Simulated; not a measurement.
# Defect calculation, host Te$_{2}$Mo

These are results of an electronic-structure code, DFT PBE, scalar-relativistic, plane waves, PAW, not measurements. Run with 420 eV cutoff, 2×2×2 k-mesh, Gaussian smearing of 0.01 eV, collinear spin.

Host crystal, relaxed:

```
Te Mo
1.0
     3.55666    0.00000    0.00000
    -1.77833    3.08016    0.00000
     0.00000    0.00000   15.33161
Te Mo
4 2
Cartesian
  0.0000 2.0534 9.6907
  1.7783 1.0267 2.0248
  1.7783 1.0267 5.6410
  0.0000 2.0534 13.3068
  0.0000 2.0534 3.8329
  1.7783 1.0267 11.4987
```

Supercell of 24 atoms, rows in host cell vectors: -2 -2 0; 2 0 0; 0 0 1. Atoms relax at the host's cell from a start displaced at random by 0.05 Å near the defect, so other minima may exist. The cell is small, so energies carry finite-size errors of tenths of an eV. The host's Kohn–Sham gap is 0.97 eV. Atoms are taken from and returned to the elements' standard states. Charged cells are corrected for image charges with the computed static dielectric tensor (mean 15.4) and aligned with the host's potential at far atoms (alignment terms reach 0.31 eV; the program doubts the alignment in some charges, where it is up to 0.31 eV). No band-filling term is added, and the Fermi level counts from the host's valence band top.

Spin-orbit coupling is left out, which matters for the bands and energies of heavy elements. Starting moments were lost in some runs.

The defect is a foreign atom on a Mo site at (0.333, 0.667, 0.250) of the host cell.

| charge | E_f at the valence band top (eV) | over the neutral state (eV) | moment (μB) | largest move (Å) | atoms near the site |
| --- | --- | --- | --- | --- | --- |
| +1 | 0.70 | -0.01 | 1.00 | 0.25 | 4 Te at 2.67 Å, 2 Te at 2.68 Å |
| 0 | 0.71 | 0.00 | 0.00 | 0.09 | 6 Te at 2.67 Å |
| -1 | 1.57 | 0.86 | 0.88 | 0.10 | 2 Te at 2.65 Å, 4 Te at 2.68 Å |

Among the charges computed the stable one is +1 at the valence band top, changing to 0 at 0.01 eV, changing to -1 at 0.86 eV. Without the alignment that the program doubts, the level (+1/0) would lie at -0.30 eV, outside the gap, so these runs don't decide whether the defect changes charge there. Fractional moments come from partly filled bands of the small cell.

Which element is it? Judge by the nearest distance in charge 0 and covalent radii.
A. V
B. Na
C. H
D. N
E. Cr

E. The nearest neighbour is Te at 2.67 Å, and the summed covalent radii with Te are 2.77 Å for Cr, 1.69 Å for H, 2.09 Å for N, 3.04 Å for Na, 2.91 Å for V, so Cr fits best. Bonds can miss such sums by a tenth of an ångström or more.

Timing: 7 of the runs behind this took 3.3 s to 13 min of wall time each (median 17 s), on 1 to 4 threads of Intel Xeon Platinum 8259CL (Skylake/Cascade Lake) or virtual AMD Turin (Zen 5), where recorded. Of these: PBE single point, 11 s on 4 threads; PBE relaxation (3 runs), 3.6 to 13 min each on 4 threads. Launch command of the longest: `dft run input.yaml --threads 4 --pin off --max-ram 10240MiB --backend cpu --events-out ev --progress --plain --runs-dir out`. This isn't a like-for-like benchmark. Some machines were shared, so the times are rough. The program was a development build.
